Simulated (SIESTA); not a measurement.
The system is Fe.

```
CELL_PARAMETERS angstrom
0.00000 1.94174 1.96511
1.49844 0.00000 1.96511
1.49844 1.94174 0.00000
ATOMIC_POSITIONS crystal
Fe 0.00000 0.00000 0.00000
```

Base run:

| Property | Result |
| --- | --- |
| Program | SIESTA 5.4.2 |
| Functional | PBEsol |
| Potentials or basis | PseudoDojo 0.4 standard (PBEsol files) |
| Basis | DZP (energy shift 0.003 Ry; two zetas on semicore shells) |
| Grid cutoff | 800 Ry |
| Energy shift | 0.003 Ry |
| k mesh | 13 × 13 × 13 |
| Occupations | fermi-dirac, width 0.05 eV |
| Spin | collinear spin, fm_larger start |
| Starting moments | [4.5] μB |

Its results: band gap on the k mesh none (metal or under the smearing width); pressure -9.5 GPa; net moment 2.25 μB per cell.

The run is repeated on the same cell with these changes: spin from collinear spin, fm_larger start to collinear spin, zero start; moments at the start from [4.5] to [0.0]. What comes out?

Band gap on the k mesh none (metal or under the smearing width); pressure -29.7 GPa; net moment 0.00 μB per cell.

Caveats: short orbitals over semicore shells can move pressures by several GPa; the basis of atomic orbitals isn't converged, which shifts pressures, moduli and gaps; the pressure on the cell as given is tens of GPa (some runs).

Of two timed runs behind this (PBEsol single point), the shorter took 55 s of wall time and the longer 85 s, on one thread of Arm Neoverse V1. Launch command: `siesta Fe.fdf > Fe.out 2>&1`. The hosts were shared, so the times are rough.
